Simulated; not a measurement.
**LaS (rocksalt): from the first guess to the electronic structure**

What volume does LaS (rocksalt) take, and is it a metal or an insulator at this level? The pressure is brought towards zero step by step, and the electronic structure follows.

Program: an electronic-structure code. Level of theory: DFT r²SCAN, scalar-relativistic, plane waves, PAW (the target; the first runs use scalar-relativistic PBE). These are calculated values, not measurements.

1 further run of the same task is left out (it didn't finish).

**Experimental background.**

Synchrotron X-ray diffraction on LaS powder at ambient pressure gives a cubic lattice constant of 5.852 Å [5]. A polycrystalline, partly amorphous film about 1 micron thick, grown on Si(100) by pulsed laser deposition at 100 °C, gives 5.863 ± 0.007 Å by X-ray diffraction, which its source calls close to the bulk value of 5.857 ± 0.002 Å [4]. The powder value is the better reference for the bulk crystal. Compiled densities are 5.61 g/cm³ (X-ray, from work of 1964) [7], 5.75 g/cm³ [6] and 5.86 g/cm³ (X-ray, from work of 1957) [8]. The powder lattice constant implies about 5.7 g/cm³, so the first is about 1% low and the last, about 3% high, is doubtful. The compiled linear thermal expansion coefficient is 11.6 × 10⁻⁶ /K at room temperature [3]. Under pressure, powder in a diamond anvil cell transforms from the NaCl type to the CsCl type at 27–28 GPa, as seen by synchrotron diffraction [5].

Raman scattering at 295 K, excited at 488 nm in a polycrystalline film on InP(100), shows a disorder-induced acoustic peak at about 86 cm⁻¹ and a shoulder at about 108 cm⁻¹ [4]. With the help of neutron-measured phonon dispersion, the peak is assigned primarily to transverse and longitudinal acoustic phonons at X and K, and the shoulder mainly to those at L [4]. Both therefore belong beside calculated zone-boundary acoustic frequencies, not zone-centre modes. Reference works give a standard formation enthalpy of −456.0 kJ/mol [1, 2], a standard entropy of 73.2 J/(mol K) [2] and a molar heat capacity of 59.0 J/(K mol) at 298.15 K [1]. The heat capacity is doubtful, as it lies well above the Dulong–Petit limit of roughly 50 J/(K mol) for two atoms per formula unit, and LaS has no 4f electrons to account for the excess. Rare-earth monosulfides can depart from 1:1 stoichiometry, and these compiled figures are not fine tests of a calculation.

Sources

[1] a printed reference work, on standard thermochemical properties of inorganic substances
[2] a printed reference work, on standard thermodynamic properties of inorganic substances
[3] a printed reference work, on thermal expansion coefficients of inorganic crystals
[4] "Rare-earth monosulfides as durable and efficient cold cathodes" (2011, arXiv:1107.2547)
[5] "Elastic constants and high-pressure structural transitions in lanthanum monochalcogenides from experiment and theory" (2007, arXiv:cond-mat/0701778)
[6] a printed reference work, on gas porosity and non-metallic inclusions in castings
[7] a printed reference work, on densities of silicides, phosphides and sulfides
[8] a printed reference work, on densities of refractory silicides, phosphides and sulfides

Compared below:

From “Elastic constants and high-pressure structural transitions in lanthanum monochalcogenides from experiment and theory”, 2007, arxiv:cond-mat/0701778, for a powder of LaS: lattice constant a 5.852 Å.

The results are compared with them further down.

**1. The structure to begin with**

It takes space group Fm-3m (No. 225, cubic). Conventional cell: a = 5.861 Å, b = 5.861 Å, c = 5.861 Å, α = 90.00°, β = 90.00°, γ = 90.00°. La (site symmetry m-3m) has 6 S at 2.93 Å as nearest neighbours. Around S (site symmetry m-3m) lie 6 La at 2.93 Å.

Coordinates:

```cif
data_structure
_symmetry_space_group_name_H-M 'P 1'
_symmetry_Int_Tables_number 1
_cell_length_a 4.1446
_cell_length_b 4.1446
_cell_length_c 4.1446
_cell_angle_alpha 60.000
_cell_angle_beta 60.000
_cell_angle_gamma 60.000
_cell_volume 50.34
loop_
_atom_site_label
_atom_site_type_symbol
_atom_site_fract_x
_atom_site_fract_y
_atom_site_fract_z
_atom_site_occupancy
La1 La 0.50000 0.50000 0.50000 1
S1 S 0.00000 0.00000 0.00000 1
```

**2. At the starting volume (PBE, 6×6×6 mesh)**

input.yaml

```yaml
crystal:
  lattice:
    - [0.0, 2.9307062698, 2.9307062698]
    - [2.9307062698, 0.0, 2.9307062698]
    - [2.9307062698, 2.9307062698, 0.0]
  atoms:
    - { symbol: La, position: [0.5, 0.5, 0.5] }
    - { symbol: S, position: [0.0, 0.0, 0.0] }
basis:
  ecutwfc: 420
  ecutrho_ratio: 4
kpoints:
  mp_grid: { grid: [6, 6, 6] }
hamiltonian:
  xc: pbe
scf:
  occupations: { method: gaussian, width: 0.05 }
output:
  forces: true
  stress: true
  eigenvalues: true
```

On the command line:

```bash
$ dft run input.yaml --threads 2 --pin off --max-ram 2662MiB --backend cpu --events-out ev --progress --plain --runs-dir out
```

The log of the run, shortened:

```text
Warning: RAYON_NUM_THREADS=2 ignored (pool sized by the plan → 2); use --threads N
[...]
Pseudopotentials: kind: paw
Pseudopotential: La, paw, valence charge 11, recommended cutoff 420 eV (normal), La.paw
Pseudopotential: S, paw, valence charge 6, recommended cutoff 420 eV (normal), S.paw
Functional definition: PBE
[...]
Crystal: 2 atoms, lattice volume = 50.344 Å³
Basis set: ecut = 420 eV, 941 PW (Γ), exchange–correlation on 60×60×60 points (8 copies of the dense FFT grid, shifted against one another)
Bands: 13, of which v1, the nominal top of the filled ones, is band 9 counted from 1 (8 counted from 0)
Symmetry: 48 space group operations
Space group: Fm-3m (ITA 225), of the structure as read, at distance tolerance 3.7e-5 Å
k-points: 16 of 216
[...]
SCF iter   1: F=—  HF=-7156.524390 eV  |F-HF|=—  |Δ(HF+E_count)|=         —  Δρ=1.38e-3  dr2=7.76e-4  ethr=1.77e-3  ⟨swp⟩=4.3  Hψ=1038  notcnv=0
[...]
SCF iter   6: F=-7156.523650 eV  HF=-7156.523650 eV  |F-HF|=2.31e-10  |Δ(HF+E_count)|=   3.69e-7  Δρ=4.09e-6  dr2=6.45e-9  ethr=5.88e-10  ⟨swp⟩=5.5  Hψ=922  notcnv=0
[...]
SCF converged after 6 iterations
Free energy (F): -7156.523650 eV
[...]
E sigma→0 (E₀):  -7156.522331 eV
Entropy (-TS):   -0.002638 eV (-1.319 meV/atom)
Fermi energy:    11.831282 eV
[...]
--- Forces (eV/Å), atoms counted from 1 ---
  atom   1  La     0.00000000    -0.00000000    -0.00000000
  atom   2  S     -0.00000000     0.00000000     0.00000000
[...]
--- Stress (GPa, compression-positive) ---
        0.796926      -0.000000      -0.000000
        0.000000       0.796926      -0.000000
        0.000000      -0.000000       0.796926
  P = ⅓ Tr σ = 0.7969 GPa (7.969 kbar)
--- Band table (eV; the first three rows and the last of 16) ---
  k-point 0: bands = ["-21.3805", "-4.8932", "-4.8932", "-4.8932", "-2.2134", "8.4270", "8.4270", "8.4270", "11.9035", "11.9035", "11.9035", "12.8657", "12.8657"]
[...]
```

Run time: 0.47 s. Hardware: 2 threads of Arm Neoverse V2, shared host; peak memory 0.3 GiB.

Read off: volume 25.172 Å³/atom, pressure 0.80 GPa, a metal on this mesh.

**3. Next volume: 25.306 Å³/atom (PBE, 6×6×6 mesh)**

input.yaml, as its differences from that of step 2:

```diff
@@ -2,5 +2,5 @@
   lattice:
-    - [0.0, 2.9307062698, 2.9307062698]
-    - [2.9307062698, 0.0, 2.9307062698]
-    - [2.9307062698, 2.9307062698, 0.0]
+    - [0.0, 2.9358872276, 2.9358872276]
+    - [2.9358872276, 0.0, 2.9358872276]
+    - [2.9358872276, 2.9358872276, 0.0]
   atoms:
```

On the command line:

```bash
$ dft run input.yaml --threads 2 --pin off --max-ram 2662MiB --backend cpu --events-out ev --progress --plain --runs-dir out
```

The log of the run, shortened:

```text
Warning: RAYON_NUM_THREADS=2 ignored (pool sized by the plan → 2); use --threads N
[...]
Pseudopotentials: kind: paw
Pseudopotential: La, paw, valence charge 11, recommended cutoff 420 eV (normal), La.paw
Pseudopotential: S, paw, valence charge 6, recommended cutoff 420 eV (normal), S.paw
Functional definition: PBE
[...]
Crystal: 2 atoms, lattice volume = 50.611 Å³
Basis set: ecut = 420 eV, 965 PW (Γ), exchange–correlation on 60×60×60 points (8 copies of the dense FFT grid, shifted against one another)
Bands: 13, of which v1, the nominal top of the filled ones, is band 9 counted from 1 (8 counted from 0)
Symmetry: 48 space group operations
Space group: Fm-3m (ITA 225), of the structure as read, at distance tolerance 3.7e-5 Å
k-points: 16 of 216
[...]
SCF iter   1: F=—  HF=-7156.525452 eV  |F-HF|=—  |Δ(HF+E_count)|=         —  Δρ=1.39e-3  dr2=8.04e-4  ethr=1.77e-3  ⟨swp⟩=4.3  Hψ=1036  notcnv=0
[...]
SCF iter   6: F=-7156.524612 eV  HF=-7156.524612 eV  |F-HF|=2.62e-9  |Δ(HF+E_count)|=   4.50e-7  Δρ=4.05e-6  dr2=5.83e-9  ethr=5.88e-10  ⟨swp⟩=5.6  Hψ=960  notcnv=0
[...]
SCF converged after 6 iterations
Free energy (F): -7156.524612 eV
[...]
E sigma→0 (E₀):  -7156.523295 eV
Entropy (-TS):   -0.002634 eV (-1.317 meV/atom)
Fermi energy:    11.764902 eV
[...]
--- Forces (eV/Å), atoms counted from 1 ---
  atom   1  La     0.00000000    -0.00000000    -0.00000000
  atom   2  S     -0.00000000     0.00000000     0.00000000
[...]
--- Stress (GPa, compression-positive) ---
        0.356550       0.000000       0.000000
        0.000000       0.356550      -0.000000
       -0.000000       0.000000       0.356550
  P = ⅓ Tr σ = 0.3566 GPa (3.566 kbar)
--- Band table (eV; the first three rows and the last of 16) ---
  k-point 0: bands = ["-21.4644", "-4.9785", "-4.9785", "-4.9785", "-2.2713", "8.3613", "8.3613", "8.3613", "11.8388", "11.8388", "11.8388", "12.7949", "12.7949"]
[...]
```

Run time: 0.47 s. Hardware: 2 threads of Arm Neoverse V2, shared host; peak memory 0.3 GiB.

Read off: volume 25.306 Å³/atom, pressure 0.36 GPa, metallic.

**4. First run at r²SCAN**

input.yaml, as its differences from that of step 3:

```diff
@@ -9,8 +9,8 @@
 basis:
-  ecutwfc: 420
+  ecutwfc: 500
   ecutrho_ratio: 4
 kpoints:
-  mp_grid: { grid: [6, 6, 6] }
+  mp_grid: { grid: [10, 10, 10] }
 hamiltonian:
-  xc: pbe
+  xc: r2scan
 scf:
```

On the command line:

```bash
$ dft run input.yaml --threads 2 --pin off --max-ram 2662MiB --backend cpu --events-out ev --progress --plain --runs-dir out
```

The log of the run, shortened:

```text
Warning: RAYON_NUM_THREADS=2 ignored (pool sized by the plan → 2); use --threads N
[...]
Pseudopotentials: kind: paw
Pseudopotential: La, paw, valence charge 11, recommended cutoff 500 eV (meta_gga), La.paw
Pseudopotential: S, paw, valence charge 6, recommended cutoff 500 eV (meta_gga), S.paw
Functional definition: r2SCAN
[...]
Crystal: 2 atoms, lattice volume = 50.611 Å³
Basis set: ecut = 500 eV, 1243 PW (Γ), exchange–correlation on 128×128×128 points (64 copies of the dense FFT grid, shifted against one another)
Bands: 13, of which v1, the nominal top of the filled ones, is band 9 counted from 1 (8 counted from 0)
Symmetry: 48 space group operations
Space group: Fm-3m (ITA 225), of the structure as read, at distance tolerance 3.7e-5 Å
k-points: 47 of 1000
[...]
SCF iter   1: F=—  HF=-7175.312836 eV  |F-HF|=—  |Δ(HF+E_count)|=         —  Δρ=8.75e-3  dr2=4.79e-2  dr2_τ=9.36e-3  ethr=1.77e-3  ⟨swp⟩=4.7  Hψ=3156  notcnv=0
[...]
SCF iter   7: F=-7175.361372 eV  HF=-7175.361372 eV  |F-HF|=2.72e-9  |Δ(HF+E_count)|=   3.37e-8  Δρ=3.24e-6  dr2=7.01e-9  dr2_τ=1.74e-10  ethr=5.72e-10  ⟨swp⟩=3.3  Hψ=2430  notcnv=0
[...]
SCF converged after 7 iterations
Free energy (F): -7175.361372 eV
[...]
E sigma→0 (E₀):  -7175.361059 eV
Entropy (-TS):   -0.000628 eV (-0.314 meV/atom)
Fermi energy:    11.896222 eV
[...]
--- Forces (eV/Å), atoms counted from 1 ---
  atom   1  La     0.00000000    -0.00000000     0.00000000
  atom   2  S     -0.00000000     0.00000000    -0.00000000
[...]
--- Stress (GPa, compression-positive) ---
        0.735944      -0.000000      -0.000000
        0.000000       0.735944      -0.000000
        0.000000       0.000000       0.735944
  P = ⅓ Tr σ = 0.7359 GPa (7.359 kbar)
--- Band table (eV; the first three rows and the last of 47) ---
  k-point 0: bands = ["-22.5553", "-5.6453", "-5.6453", "-5.6453", "-2.9094", "8.1689", "8.1689", "8.1689", "12.0351", "12.0351", "12.0351", "13.0458", "13.0458"]
[...]
```

Wall time 2.5 s (2 threads of Arm Neoverse V2, shared host); peak memory 0.49 GiB.

Result: volume 25.306 Å³/atom, pressure 0.74 GPa, no gap.

**5. Next volume: 25.430 Å³/atom**

input.yaml, as its differences from that of step 4:

```diff
@@ -2,5 +2,5 @@
   lattice:
-    - [0.0, 2.9358872276, 2.9358872276]
-    - [2.9358872276, 0.0, 2.9358872276]
-    - [2.9358872276, 2.9358872276, 0.0]
+    - [0.0, 2.9406808351, 2.9406808351]
+    - [2.9406808351, 0.0, 2.9406808351]
+    - [2.9406808351, 2.9406808351, 0.0]
   atoms:
```

On the command line:

```bash
$ dft run input.yaml --threads 2 --pin off --max-ram 2662MiB --backend cpu --events-out ev --progress --plain --runs-dir out
```

The log of the run, shortened:

```text
Warning: RAYON_NUM_THREADS=2 ignored (pool sized by the plan → 2); use --threads N
[...]
Pseudopotentials: kind: paw
Pseudopotential: La, paw, valence charge 11, recommended cutoff 500 eV (meta_gga), La.paw
Pseudopotential: S, paw, valence charge 6, recommended cutoff 500 eV (meta_gga), S.paw
Functional definition: r2SCAN
[...]
Crystal: 2 atoms, lattice volume = 50.860 Å³
Basis set: ecut = 500 eV, 1243 PW (Γ), exchange–correlation on 128×128×128 points (64 copies of the dense FFT grid, shifted against one another)
Bands: 13, of which v1, the nominal top of the filled ones, is band 9 counted from 1 (8 counted from 0)
Symmetry: 48 space group operations
Space group: Fm-3m (ITA 225), of the structure as read, at distance tolerance 3.7e-5 Å
k-points: 47 of 1000
[...]
SCF iter   1: F=—  HF=-7175.314817 eV  |F-HF|=—  |Δ(HF+E_count)|=         —  Δρ=8.78e-3  dr2=4.85e-2  dr2_τ=9.18e-3  ethr=1.77e-3  ⟨swp⟩=4.6  Hψ=3155  notcnv=0
[...]
SCF iter   7: F=-7175.362186 eV  HF=-7175.362186 eV  |F-HF|=2.31e-9  |Δ(HF+E_count)|=   2.88e-8  Δρ=3.22e-6  dr2=6.62e-9  dr2_τ=1.89e-10  ethr=5.88e-10  ⟨swp⟩=6.6  Hψ=3071  notcnv=0
[...]
SCF converged after 7 iterations
Free energy (F): -7175.362186 eV
[...]
E sigma→0 (E₀):  -7175.361871 eV
Entropy (-TS):   -0.000629 eV (-0.314 meV/atom)
Fermi energy:    11.835967 eV
[...]
--- Forces (eV/Å), atoms counted from 1 ---
  atom   1  La     0.00000000    -0.00000000    -0.00000000
  atom   2  S     -0.00000000     0.00000000    -0.00000000
[...]
--- Stress (GPa, compression-positive) ---
        0.313101      -0.000000       0.000000
        0.000000       0.313101       0.000000
        0.000000       0.000000       0.313101
  P = ⅓ Tr σ = 0.3131 GPa (3.131 kbar)
--- Band table (eV; the first three rows and the last of 47) ---
  k-point 0: bands = ["-22.6335", "-5.7247", "-5.7247", "-5.7247", "-2.9625", "8.1085", "8.1085", "8.1085", "11.9753", "11.9753", "11.9753", "12.9809", "12.9809"]
[...]
```

Run time: 2.3 s. Hardware: 2 threads of Arm Neoverse V2, shared host; peak memory 0.49 GiB.

Result: volume 25.430 Å³/atom, pressure 0.31 GPa, metallic.

**6. Stepping to 25.524 Å³/atom**

input.yaml, as its differences from that of step 5:

```diff
@@ -2,5 +2,5 @@
   lattice:
-    - [0.0, 2.9406808351, 2.9406808351]
-    - [2.9406808351, 0.0, 2.9406808351]
-    - [2.9406808351, 2.9406808351, 0.0]
+    - [0.0, 2.9443048264, 2.9443048264]
+    - [2.9443048264, 0.0, 2.9443048264]
+    - [2.9443048264, 2.9443048264, 0.0]
   atoms:
```

On the command line:

```bash
$ dft run input.yaml --threads 2 --pin off --max-ram 2662MiB --backend cpu --events-out ev --progress --plain --runs-dir out
```

The log of the run, shortened:

```text
Warning: RAYON_NUM_THREADS=2 ignored (pool sized by the plan → 2); use --threads N
[...]
Pseudopotentials: kind: paw
Pseudopotential: La, paw, valence charge 11, recommended cutoff 500 eV (meta_gga), La.paw
Pseudopotential: S, paw, valence charge 6, recommended cutoff 500 eV (meta_gga), S.paw
Functional definition: r2SCAN
[...]
Crystal: 2 atoms, lattice volume = 51.048 Å³
Basis set: ecut = 500 eV, 1291 PW (Γ), exchange–correlation on 128×128×128 points (64 copies of the dense FFT grid, shifted against one another)
Bands: 13, of which v1, the nominal top of the filled ones, is band 9 counted from 1 (8 counted from 0)
Symmetry: 48 space group operations
Space group: Fm-3m (ITA 225), of the structure as read, at distance tolerance 3.7e-5 Å
k-points: 47 of 1000
[...]
SCF iter   1: F=—  HF=-7175.315899 eV  |F-HF|=—  |Δ(HF+E_count)|=         —  Δρ=8.80e-3  dr2=4.89e-2  dr2_τ=9.04e-3  ethr=1.77e-3  ⟨swp⟩=4.7  Hψ=3161  notcnv=0
[...]
SCF iter   7: F=-7175.362361 eV  HF=-7175.362361 eV  |F-HF|=2.34e-9  |Δ(HF+E_count)|=   2.69e-8  Δρ=3.20e-6  dr2=6.61e-9  dr2_τ=1.92e-10  ethr=5.88e-10  ⟨swp⟩=6.6  Hψ=3064  notcnv=0
[...]
SCF converged after 7 iterations
Free energy (F): -7175.362361 eV
[...]
E sigma→0 (E₀):  -7175.362046 eV
Entropy (-TS):   -0.000630 eV (-0.315 meV/atom)
Fermi energy:    11.790607 eV
[...]
--- Forces (eV/Å), atoms counted from 1 ---
  atom   1  La     0.00000000    -0.00000000     0.00000000
  atom   2  S     -0.00000000     0.00000000    -0.00000000
[...]
--- Stress (GPa, compression-positive) ---
       -0.000134      -0.000000      -0.000000
       -0.000000      -0.000134      -0.000000
       -0.000000       0.000000      -0.000134
  P = ⅓ Tr σ = -0.0001 GPa (-0.001 kbar)
--- Band table (eV; the first three rows and the last of 47) ---
  k-point 0: bands = ["-22.6924", "-5.7845", "-5.7845", "-5.7845", "-3.0025", "8.0630", "8.0630", "8.0630", "11.9302", "11.9302", "11.9302", "12.9320", "12.9320"]
[...]
```

Run time: 2.3 s. Hardware: 2 threads of Arm Neoverse V2, shared host; peak memory 0.49 GiB.

This gives: volume 25.524 Å³/atom, pressure 0.00 GPa, no gap.

**7. The volume search in one table**

| step | level | mesh | relaxed | volume (Å³/atom) | pressure (GPa) |
| --- | --- | --- | --- | --- | --- |
| 2 | PBE | 6×6×6 | nothing | 25.172 | 0.80 |
| 3 | PBE | 6×6×6 | nothing | 25.306 | 0.36 |
| 4 | r²SCAN | 10×10×10 | nothing | 25.306 | 0.74 |
| 5 | r²SCAN | 10×10×10 | nothing | 25.430 | 0.31 |
| 6 | r²SCAN | 10×10×10 | nothing | 25.524 | 0.00 |

How the cell compares, before and after:

| cell as typed | before | after | change |
| --- | --- | --- | --- |
| a (Å) | 4.145 | 4.164 | +0.5 % |
| b (Å) | 4.145 | 4.164 | +0.5 % |
| c (Å) | 4.145 | 4.164 | +0.5 % |
| volume (Å³/atom) | 25.172 | 25.524 | +1.4 % |
| shortest distance (Å) | 2.931 | 2.944 | +0.5 % |
| space group | Fm-3m | Fm-3m | same |

(Part 1 of 2 ends here.)
